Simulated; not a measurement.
# Two runs on AlBW

The cell is COD entry 4343329, as deposited and not checked against the literature; nothing was relaxed.

First run: DFT, PBE, all-electron LAPW, scalar-relativistic.

Command: `dft run input.yaml --threads 2 --pin off --max-ram 6144MiB --backend cpu --events-out ev --progress --plain --runs-dir out` The run took 2.3 min on 2 threads of Intel(R) Xeon(R) Platinum 8259CL CPU @ 2.50GHz (Skylake/Cascade Lake), with other jobs on the host.

```yaml
crystal:
  lattice:
    - [1.6008, -6.95295, 0.0]
    - [1.6008, 6.95295, 0.0]
    - [0.0, 0.0, 3.102]
  atoms:
    - { symbol: Al, position: [0.69942, 0.30058, 0.25] }
    - { symbol: Al, position: [0.30058, 0.69942, 0.75] }
    - { symbol: B, position: [0.5355, 0.4645, 0.25] }
    - { symbol: B, position: [0.4645, 0.5355, 0.75] }
    - { symbol: W, position: [0.08998, 0.91002, 0.75] }
    - { symbol: W, position: [0.91002, 0.08998, 0.25] }
kpoints:
  mp_grid: { grid: [9, 9, 9] }
  band_path:
    path:
      - [0.0, 0.0, 0.0]
      - [-0.5, 0.5, 0.0]
      - [-0.2632518328, 0.7367481672, 0.0]
      - [0.2632518328, 0.2632518328, 0.0]
      - [0.0, 0.0, 0.0]
      - [0.0, 0.0, 0.5]
      - [0.2632518328, 0.2632518328, 0.5]
      - [-0.2632518328, 0.7367481672, 0.5]
      - [-0.5, 0.5, 0.5]
    npoints: 14
scf:
  occupations: { method: fermi_dirac, width: 0.05 }
hamiltonian:
  xc: pbe
  pseudopotentials: { kind: all_electron, lapw: { basis_error: 0.001 } }
output:
  forces: true
  stress: true
  eigenvalues: true
  populations: true
  dos: { projected: true, de: 0.2, e_range: [-14, 8] }
```

Result: converged; pressure 4.56 GPa; largest force 0.297 eV/Å; no gap on the k mesh; 10 SCF iterations.

Spin–orbit coupling is left out, though it moves levels of the heavy atoms by tenths of an eV or more.

The input is then changed:

```diff
@@ -30,4 +30,5 @@
   xc: pbe
   pseudopotentials: { kind: all_electron, lapw: { basis_error: 0.001 } }
+  dispersion: d3bjatm
 output:
   forces: true
@@ -35,4 +36,3 @@
   eigenvalues: true
   populations: true
-  dos: { projected: true, de: 0.2, e_range: [-14, 8] }
```

Predict the outcome of the changed run.

It converged; pressure -0.91 GPa; largest force 0.297 eV/Å; no gap on the k mesh; 10 SCF iterations.
